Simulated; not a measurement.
**CuPd: enthalpy under pressure, worked through**

Method: DFT r2SCAN, scalar-relativistic, plane waves, PAW. Run with 500 eV cutoff, 14×14×14 k-mesh, Gaussian smearing of 0.10 eV, no spin polarisation.

The relaxed crystal:

```yaml
crystal:
  lattice:
    - [2.97984, 0.00000, 0.00000]
    - [0.00000, 2.97984, 0.00000]
    - [0.00000, 0.00000, 2.97984]
  atoms:
    - { symbol: Cu, position: [0.00000, 0.00000, 0.00000] }
    - { symbol: Pd, position: [0.50000, 0.50000, 0.50000] }
```

Cell and atoms were relaxed at each target pressure within the start's symmetry (Pm-3m), at zero temperature; other phases can be more stable under pressure. H = E + PV with P the target; E is the free energy at the smearing used, whose derivative the pressure is, per atom and counted from zero pressure.

```
P (GPa) V (Å³/atom) E − E0 (meV) H − H0 (meV)
      0       13.230           0.0           0.0
      2       13.077           1.0         164.2
      5       12.877           5.3         407.2
     10       12.576          19.3         804.2
     20       12.078          65.3        1573.0
     40       11.336         201.5        3031.6
```

Thermodynamics gives dH/dP = V along a relaxed path. Integrate V over P by the trapezoid rule and compare with the computed enthalpies.

With 1 eV/Å³ = 160.22 GPa, each step adds the mean volume times ΔP / 160.22:
| P (GPa) | ∫V dP (meV) | H − H0 (meV) | difference (meV) |
| --- | --- | --- | --- |
| 2 | 164.2 | 164.2 | 0.0 |
| 5 | 407.2 | 407.2 | 0.0 |
| 10 | 804.3 | 804.2 | 0.1 |
| 20 | 1573.7 | 1573.0 | 0.8 |
| 40 | 3035.1 | 3031.6 | 3.6 |

V(P) curves upward, so the trapezoid rule runs high; integrating a smooth curve through the same points puts that excess at about 3.6 meV at 40 GPa, against the 3.6 meV found.

At 40 GPa, how much of the enthalpy change is stored energy and how much is the PV term?

E rises by 202 meV/atom and PV is 40 × 11.336 / 160.22 = 2830 meV/atom, so PV makes 93 % of ΔH. So between rival structures at high pressure a small difference in volume can outweigh the difference in energy: 1 % of this volume is worth 28.3 meV/atom at this pressure.

What bulk modulus do the lowest pressures give?

From the pressures that the runs reached, -2.03 GPa (13.390 Å³) and 2.05 GPa (13.077 Å³), B = −ΔP/Δln V = 4.08 / 0.0236 = 173 GPa, a mean over that range.

Run times: 7 of the runs behind this (inputs of 2 atoms) took 30 to 54 s of wall time each (median 33 s), on one thread of Arm Neoverse N1 (where recorded). Among them: r2SCAN cell relaxation, 54 s. Launch command of the longest: `dft run input.yaml --threads 1 --pin off --max-ram 2560MiB --backend cpu --events-out ev --progress --plain --runs-dir out`. Some hosts were shared with other jobs. The program was a development build.
